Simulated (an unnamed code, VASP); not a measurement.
# One calculation of FeBiO3, two programs

Contents of INCAR:

```
PREC = Accurate
ENCUT = 520
EDIFF = 1E-7
ISMEAR = -1
SIGMA = 0.05
LREAL = F
LASPH = T
NELM = 100
ALGO = Normal
ISIF = 2
LWAVE = F
LCHARG = F
ISPIN = 2
MAGMOM = 0 3 0 0 0
LORBIT = 11
LMAXMIX = 4
GGA = PE
NBANDS = 32
```

Contents of KPOINTS:

```
regular mesh
0
Gamma
  7 7 7
```

File POSCAR:

```
FeBiO3
1.0
    2.7847143978      1.6077556072      2.2975621059
   -2.7847143978      1.6077556072      2.2975621059
    0.0000000000     -3.2155112144      2.2975621059
Bi Fe O
1 1 3
Direct
    0.0000000000      0.0000000000      0.0000000000
    0.5000000000      0.5000000000      0.5000000000
    0.5000000000      0.5000000000      0.0000000000
    0.5000000000      0.0000000000      0.5000000000
    0.0000000000      0.5000000000      0.5000000000
```

input.yaml

```yaml
crystal:
  lattice:
    - [2.7847143978, 1.6077556072, 2.2975621059]
    - [-2.7847143978, 1.6077556072, 2.2975621059]
    - [0.0, -3.2155112144, 2.2975621059]
  atoms:
    - { symbol: Bi, position: [0.0, 0.0, 0.0] }
    - { symbol: Fe, position: [0.5, 0.5, 0.5], spin: 3.0 }
    - { symbol: O, position: [0.5, 0.5, 0.0] }
    - { symbol: O, position: [0.5, 0.0, 0.5] }
    - { symbol: O, position: [0.0, 0.5, 0.5] }
hamiltonian:
  xc: pbe
  pseudopotentials: { kind: paw }
magnetization:
  spin_polarized: true
kpoints:
  mp_grid: { grid: [7, 7, 7] }
scf:
  occupations: { method: fermi_dirac, width: 0.05 }
output:
  forces: true
  stress: true
  eigenvalues: true
```

Measurements of this composition are mostly on another form, of space group No. 161.

Alike in both runs: task single point; functional PBE; k mesh 7 × 7 × 7; occupations fermi-dirac, width 0.05 eV; collinear spin, ferromagnetic start.

```csv
,VASP,unnamed code
version,VASP 6.6.1,unnamed code
potentials or method,"VASP PAW PBE potentials, release 64 (Bi_d, Fe, O)",unnamed-code PAW
plane-wave cutoff (eV),520,420
valence electrons in the cell,41,49
```

```tsv
	VASP	unnamed code	unnamed code less VASP
gap on the k mesh at the Fermi level (eV)	none	none	-
pressure (GPa)	-9.5	-9.7	-0.19
largest component of the traceless stress (GPa)	0.67	0.67	-0.001
net moment per atom (μB)	0.66	0.66	+0.004
size of the moment on the site where the two differ most (μB)	2.95	2.77	-0.176
```

Site moments also hang on the region over which each program counts them. A gap of «none» marks a metal or a gap that the smearing closes. With one functional, cell and mesh, what is left measures potentials, basis and numerics. The two sets of potentials don't hold the same shells in valence.

Caveats: spin-orbit coupling is left out, which moves the levels of the heavy elements; a cell with one magnetic atom can't hold antiferromagnetic order, which such compounds often take; semilocal functionals often make such compounds metallic where correlation or magnetic order opens a gap, which also shifts bond lengths; the pressure holds a Pulay correction of +0.6 GPa for the finite cutoff (unnamed code). With open d or f shells a metallic result of PBE can be an artefact of self-interaction; +U or a hybrid may open a gap.

Time and hardware:

|  | VASP | unnamed code |
| --- | --- | --- |
| wall time | not given | 6.5 s |
| run on | 1 core | 2 threads |
| processor | Intel Xeon Platinum 8559C (Emerald Rapids) | Intel Xeon Platinum 8375C (Ice Lake) |
| launch command | `mpirun -np 1 vasp_std > vasp.out` | `dft run input.yaml --threads 2 --pin off --max-ram 5120MiB --backend cpu --events-out ev --progress --plain --runs-dir out` |

Each time is that of a single run on a host shared with other jobs, which can slow it. A run may also have computed things that aren't shown. The unnamed code was a development build.
